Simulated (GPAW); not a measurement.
# ZrSiS (P4/nmm) in GPAW: a series of runs, part 2 of 2

GPAW 26.7.0. The steps go on from the part before.

## (3) Band structure, PBEsol, spin-orbit coupling, no magnetisation

Input file run.py:

```python
import numpy as np
from ase import Atoms
from ase.dft.bandgap import bandgap
from ase.io import write
from ase.units import GPa
from gpaw import GPAW, PW, setup_paths
from gpaw.spinorbit import soc_eigenstates

setup_paths.insert(0, '.')

atoms = Atoms(['Zr', 'Zr', 'S', 'S', 'Si', 'Si'],
              cell=[[3.544, 0.0, 0.0],
                    [0.0, 3.544, 0.0],
                    [0.0, 0.0, 8.055]],
              scaled_positions=[[0.5, 0.0, 0.7275],
                                [0.0, 0.5, 0.2725],
                                [0.5, 0.0, 0.378],
                                [0.0, 0.5, 0.622],
                                [0.5, 0.5, 0.0],
                                [0.0, 0.0, 0.0]],
              pbc=True)

calc = GPAW(mode=PW(600),
            xc='PBEsol',
            kpts={'size': (5, 5, 2), 'gamma': True},
            occupations={'name': 'fermi-dirac', 'width': 0.05},
            nbands=41,
            convergence={'density': 1e-05, 'energy': 1e-05},
            maxiter=150,
            txt='gpaw.txt')
atoms.calc = calc
energy = atoms.get_potential_energy()
forces = atoms.get_forces()
stress = atoms.get_stress()
calc.write('gs.gpw')
write('result.traj', atoms)
print(f'Energy: {energy:.6f} eV')
print('Forces (eV/A):')
print(forces.round(4))
print('Stress (GPa):', (stress / GPa).round(3))
print('Fermi level:', round(calc.get_fermi_level(), 4), 'eV')
print(f'Gap: {bandgap(calc)[0]:.4f} eV, direct: {bandgap(calc, direct=True)[0]:.4f} eV')

path = atoms.cell.bandpath('GXMGZRAZ,XR,MA', npoints=100, eps=1e-4)
bs_calc = calc.fixed_density(kpts=path, symmetry='off', nbands=63,
                             convergence={'bands': 'CBM+6.0', 'eigenstates': 1e-6}, txt='bands.txt')
bs = bs_calc.band_structure()
bs.write('bs.json')
print(f'Gap on the path: {bandgap(bs_calc)[0]:.4f} eV')

soc = soc_eigenstates(bs_calc, theta=0, phi=0)
np.savetxt('soc_bands.dat', soc.eigenvalues(), fmt='%.4f')
mesh = soc_eigenstates('gs.gpw', theta=0, phi=0)
np.savetxt('soc_mesh.dat', mesh.eigenvalues(), fmt='%.4f')
print('Fermi level with spin-orbit coupling:', round(mesh.fermi_level, 4), 'eV')
```

Potentials or basis: PAW data sets generated in the run's folder for this functional, pw.

On the command line:

```bash
$ gpaw-setup -f PBEsol S Si Zr
$ OMP_NUM_THREADS=1 python run.py
```

gpaw.txt:

```text
__  _  _
 | _ |_)|_||  |
 |__||  | ||/\| - 26.7.0

Input parameters:
  mode=PW(ecut=600.0),
  convergence={'density': 1e-05, 'energy': 1e-05},
  kpts=MonkhorstPack(size=(5, 5, 2), gamma=True),
  maxiter=150,
  nbands=41,
  occupations=Occupations(name='fermi-dirac', width=0.05),
  xc=XC(name='PBEsol')

Diagonalizing LCAO Hamiltonian
Converting LCAO to pw mode
   .--------.
  /|        |
 * |        |
 | |        |
 | |        |
 |S|  Zr    |
 | |        |
 | |        |
 |Zr  S     |
 | |        |
 | .--------.
 |/    Si  /
 Si-------*

Atoms  # Å, Bohr magnetons
|   | symbol |        x |        y |        z |    initial magnetic moments |
|---|--------|----------|----------|----------|-----------------------------|
| 0 |     Zr | 1.772000 | 0.000000 | 5.860012 | ( 0.0000,  0.0000,  0.0000) |
| 1 |     Zr | 0.000000 | 1.772000 | 2.194987 | ( 0.0000,  0.0000,  0.0000) |
| 2 |      S | 1.772000 | 0.000000 | 3.044790 | ( 0.0000,  0.0000,  0.0000) |
| 3 |      S | 0.000000 | 1.772000 | 5.010210 | ( 0.0000,  0.0000,  0.0000) |
| 4 |     Si | 1.772000 | 1.772000 | 0.000000 | ( 0.0000,  0.0000,  0.0000) |
| 5 |     Si | 0.000000 | 0.000000 | 0.000000 | ( 0.0000,  0.0000,  0.0000) |

Unit cell  # Å
| periodic |        x |        y |        z |  lengths |    angles |
|----------|----------|----------|----------|----------|-----------|
|      yes | 3.544000 | 0.000000 | 0.000000 | 3.544000 | 90.000000 |
|      yes | 0.000000 | 3.544000 | 0.000000 | 3.544000 | 90.000000 |
[... 167 lines left out ...]
- Maximum integral of absolute [eigenst]ate change: 4e-08 eV^2 / valence electron
maximum number of iterations: 150

SCF iterations
|iter     | |      energy | eigst |  dens |
|---------|-|-------------|-------|-------|
|iter:   1| |  -44.689293 | +0.29 |       |
|iter:   2| |  -44.511526 | -1.47 | -1.15 |
|iter:   3| |  -44.087758 | -1.65 | -1.20 |
|iter:   4| |  -44.079633 | -2.65 | -1.54 |
|iter:   5| |  -44.083793 | -3.46 | -1.99 |
|iter:   6| |  -44.083100 | -3.91 | -2.63 |
|iter:   7| |  -44.082944 | -4.95 | -2.91 |
|iter:   8| |  -44.082951c| -6.39 | -3.76 |
|iter:   9| |  -44.082949c| -7.86c| -4.37 |
|iter:  10| |  -44.082950c| -8.50c| -4.97 |
|iter:  11| |  -44.082950c| -8.54c| -5.41c|

Converged in 11 steps
Energy contributions relative to reference atoms: (reference = -233099.493841)

Energy contributions:
  Kinetic:          30.630680
  Coulomb:         -30.404651
  Zero:              0.800316
  External:          0.000000
  Xc:              -45.098422
  Entropy:          -0.021745
  Spinorbit:         0.000000
  ----------------------------
  Free energy:     -44.093822
  Extrapolated:    -44.082950

dipole moment: (-32.000051, -32.000051, -35.039505)  # |e|*Ang

Fermi level: 10.099
Eigenvalues  # (at kpt = [0.000, 0.000, 0.000])
| band index |      eig [eV] | occ [0-2] |
|------------|---------------|-----------|
|          0 |       -39.370 |     2.000 |
|        ... |               |           |
|         14 |         6.009 |     2.000 |
|         15 |         6.765 |     2.000 |
|         16 |         7.452 |     2.000 |
|         17 |         7.452 |     2.000 |
|         18 |         7.700 |     2.000 |
|         19 |         7.815 |     2.000 |
[... 8 lines left out ...]
|         28 |        13.098 |     0.000 |
|         29 |        13.914 |     0.000 |
|        ... |               |           |
|         40 |        19.508 |     0.000 |

No gap
No difference between direct/indirect transitions

Forces  # eV/Ang
|       x |       y |        z |
|---------|---------|----------|
| 0.00000 | 0.00000 |  0.21838 |  # Zr   0
| 0.00000 | 0.00000 | -0.21838 |  # Zr   1
| 0.00000 | 0.00000 |  0.17045 |  # S    2
| 0.00000 | 0.00000 | -0.17045 |  # S    3
| 0.00000 | 0.00000 |  0.00000 |  # Si   4
| 0.00000 | 0.00000 |  0.00000 |  # Si   5

Stress tensor  # eV/Ang^3
|        x |        y |        z |
|----------|----------|----------|
| 0.015865 | 0.000000 | 0.000000 |
| 0.000000 | 0.015865 | 0.000000 |
| 0.000000 | 0.000000 | 0.015722 |

# Writing to gs.gpw (mode='')
```

bands.txt:

```text
Diagonalizing LCAO Hamiltonian
Converting LCAO to pw mode
convergence criteria:
- Maximum integral of absolute [eigenst]ate change: 1e-06 eV^2 / valence electron
maximum number of iterations: 150

SCF iterations
|iter     | |      energy | eigst |  dens |
|---------|-|-------------|-------|-------|
|iter:   1| |             | +1.18 |       |
[... 107 lines left out ...]
         [0.        , 0.5       , 0.4       ],
         [0.        , 0.5       , 0.5       ],
         [0.5       , 0.5       , 0.        ],
         [0.5       , 0.5       , 0.1       ],
         [0.5       , 0.5       , 0.2       ],
         [0.5       , 0.5       , 0.3       ],
         [0.5       , 0.5       , 0.4       ],
         [0.5       , 0.5       , 0.5       ]])),
  maxiter=150,
  nbands=63,
  occupations=Occupations(name='fermi-dirac', width=0.05),
  symmetry=Symmetry(point_group=False, time_reversal=False),
  xc=XC(name='PBEsol')
```

Wall time 5.4 min (1 thread of Arm Neoverse V1, shared host); peak memory 0.76 GiB.

Results:

```
Free energy             : -44.0938 eV
Pressure                : -2.5 GPa
Largest force           : 0.218 eV/Å
Band gap along the path : none (metal or under the smearing width)
```

Forces on the atoms (eV/Å):
```
Zr   0.000  0.000  0.218
Zr   0.000  0.000 -0.218
S    0.000  0.000  0.170
S    0.000  0.000 -0.170
Si   0.000  0.000  0.000
Si   0.000  0.000  0.000
```

Levels at the corners of the path, in eV from the Fermi level:
```tsv
point	band 40	band 41	band 42	band 43	band 44	band 45	band 46	band 47	band 48	band 49
Γ	-2.34	-2.23	-2.23	-1.33	-1.33	0.15	0.15	0.57	0.57	1.09
X	-1.98	-0.73	-0.73	-0.73	-0.73	0.62	0.62	0.62	0.62	2.05
M	-3.95	-2.33	-2.33	-2.33	-2.33	2.68	2.68	2.68	2.68	2.80
Γ	-2.34	-2.23	-2.23	-1.33	-1.33	0.15	0.15	0.57	0.57	1.09
Z	-2.69	-2.28	-2.28	-2.18	-2.18	1.02	1.02	1.15	1.15	1.16
R	-2.13	-0.49	-0.49	-0.49	-0.49	0.70	0.70	0.70	0.70	1.66
A	-3.80	-2.33	-2.33	-2.33	-2.33	1.08	1.08	1.08	1.08	2.78
Z	-2.69	-2.28	-2.28	-2.18	-2.18	1.02	1.02	1.15	1.15	1.16
X	-1.98	-0.73	-0.73	-0.73	-0.73	0.62	0.62	0.62	0.62	2.05
R	-2.13	-0.49	-0.49	-0.49	-0.49	0.70	0.70	0.70	0.70	1.66
M	-3.95	-2.33	-2.33	-2.33	-2.33	2.68	2.68	2.68	2.68	2.80
A	-3.80	-2.33	-2.33	-2.33	-2.33	1.08	1.08	1.08	1.08	2.78
```

Caveat: the k mesh is coarse (spacing up to 0.39 Å⁻¹), so the values aren't converged; spin-orbit coupling was added after a scalar SCF, so levels and gaps hold it while energy, forces, pressure and moments don't; this program's spin-orbit splittings come out too wide for heavy elements.
